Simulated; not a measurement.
Input and command of a calculation (plane waves; scalar-relativistic PAW potentials unless the input names others):

```yaml
crystal:
  lattice:
    - [0.0, 3.4723760676, 2.4549698798]
    - [3.4723760676, 0.0, 2.4549698798]
    - [3.4723760676, 3.4723760676, 0.0]
  atoms:
    - { symbol: In, position: [0.0, 0.0, 0.0] }
    - { symbol: As, position: [0.75, 0.75, 0.75] }
basis:
  ecutwfc: "120 eV"
kpoints:
  mp_grid: { grid: [18, 18, 18] }
hamiltonian:
  xc: pbe
scf:
  occupations: { method: gaussian, width: 0.15 }
  max_iter: 60
output:
  forces: true
  eigenvalues: true
  stress: true
```

```bash
dft run input.yaml --threads 1 --pin off --max-ram 2560MiB --backend cpu --events-out ev --progress --plain --runs-dir out
```

Abridged log:
```
Basis set: ecut = 120 eV, 177 PW (Γ), exchange–correlation on 32×32×36 points (8 copies of the dense FFT grid, shifted against one another)
Bands: 18, of which v1, the nominal top of the filled ones, is band 14 counted from 1 (13 counted from 0)
Symmetry: 8 space group operations
k-points: 480 of 5832 (time reversal used)
SCF iter   1: F=—  HF=-10306.421386 eV  |F-HF|=—  |Δ(HF+E_count)|=         —  Δρ=4.80e-1  dr2=9.50e1  ethr=1.77e-3  ⟨swp⟩=4.0  Hψ=32335  notcnv=0
SCF iter   2: F=—  HF=-10256.421694 eV  |F-HF|=—  |Δ(HF+E_count)|=    5.00e1  Δρ=2.43e-1  dr2=2.22e1  ethr=1.77e-3  ⟨swp⟩=3.8  Hψ=29542  notcnv=0
SCF iter   3: F=—  HF=-10241.198792 eV  |F-HF|=—  |Δ(HF+E_count)|=    1.52e1  Δρ=2.83e-2  dr2=3.65e-1  ethr=1.77e-3  ⟨swp⟩=3.9  Hψ=28550  notcnv=0
SCF iter   4: F=—  HF=-10241.068351 eV  |F-HF|=—  |Δ(HF+E_count)|=   1.30e-1  Δρ=4.09e-3  dr2=7.23e-3  ethr=1.30e-3  ⟨swp⟩=2.0  Hψ=18776  notcnv=0
SCF iter   5: F=—  HF=-10241.070908 eV  |F-HF|=—  |Δ(HF+E_count)|=   2.56e-3  Δρ=1.10e-3  dr2=1.66e-3  ethr=2.58e-5  ⟨swp⟩=2.0  Hψ=12784  notcnv=0
SCF iter   6: F=—  HF=-10241.070992 eV  |F-HF|=—  |Δ(HF+E_count)|=   8.32e-5  Δρ=5.93e-4  dr2=5.20e-4  ethr=5.93e-6  ⟨swp⟩=1.0  Hψ=8650  notcnv=0
SCF iter   7: F=—  HF=-10241.071021 eV  |F-HF|=—  |Δ(HF+E_count)|=   2.94e-5  Δρ=1.79e-4  dr2=3.37e-5  ethr=1.86e-6  ⟨swp⟩=2.0  Hψ=10584  notcnv=0
SCF iter   8: F=—  HF=-10241.072290 eV  |F-HF|=—  |Δ(HF+E_count)|=   1.27e-3  Δρ=3.06e-5  dr2=7.00e-7  ethr=1.20e-7  ⟨swp⟩=2.0  Hψ=12976  notcnv=0
SCF iter   9: F=—  HF=-10241.072290 eV  |F-HF|=—  |Δ(HF+E_count)|=   3.12e-7  Δρ=9.93e-6  dr2=1.06e-7  ethr=3.57e-10  ⟨swp⟩=5.1  Hψ=36073  notcnv=0
SCF iter  10: F=-10241.072290 eV  HF=-10241.072290 eV  |F-HF|=5.09e-9  |Δ(HF+E_count)|=   4.51e-8  Δρ=2.76e-6  dr2=9.03e-9  ethr=3.57e-10  ⟨swp⟩=3.0  Hψ=21708  notcnv=0
SCF 1 converged in 10 iterations: F = -10241.072290 eV  dr2 = 9.03e-9
SCF converged after 10 iterations
Free energy (F): -10241.072290 eV
Harris-Foulkes:  -10241.072290 eV  (|F-HF|=5.09e-9)
Internal energy: -10241.064667 eV  (E = F + TS)
E sigma→0 (E₀):  -10241.068479 eV
Entropy (-TS):   -0.007623 eV (-3.811 meV/atom)
Fermi energy:    6.364425 eV
--- Forces (eV/Å), atoms counted from 1 ---
  atom   1  In     0.00000000     0.00000000     0.00000000
  atom   2  As     0.00000000     0.00000000     0.00000000
--- Stress (GPa, compression-positive) ---
       -4.693041       0.000000       0.000000
        0.000000      -4.693041       0.000000
        0.000000       0.000000     -22.485274
  P = ⅓ Tr σ = -10.6238 GPa (-106.238 kbar)
```

What should be changed?

The fault is a cutoff far too low (basis.ecutwfc: 420 → "120 eV", the first being the value of the sound run). Setting it back cures it. The log, from which this was withheld above, says: «Warning: basis.ecutwfc = 120 eV is below the records' recommended 420 eV, and the density's cutoff is lower with it unless basis.ecutrho_ratio is high enough to keep the records' density cutoff: compare with a run at a higher cutoff» The run converged all the same, with an energy at zero smearing 106.5 eV/atom above the reference's, pressure -10.62 GPa, largest force 0.000 eV/Å, no gap on the mesh, so convergence alone doesn't show that an input is right. A reference run from the same start on usual settings converged with pressure -1.91 GPa, largest force 0.000 eV/Å, no gap on the mesh.

The run took 5.8 s on 1 thread of AMD EPYC 9R45 96-Core Processor (Zen 5), on a shared host, peak memory 0.45 GiB.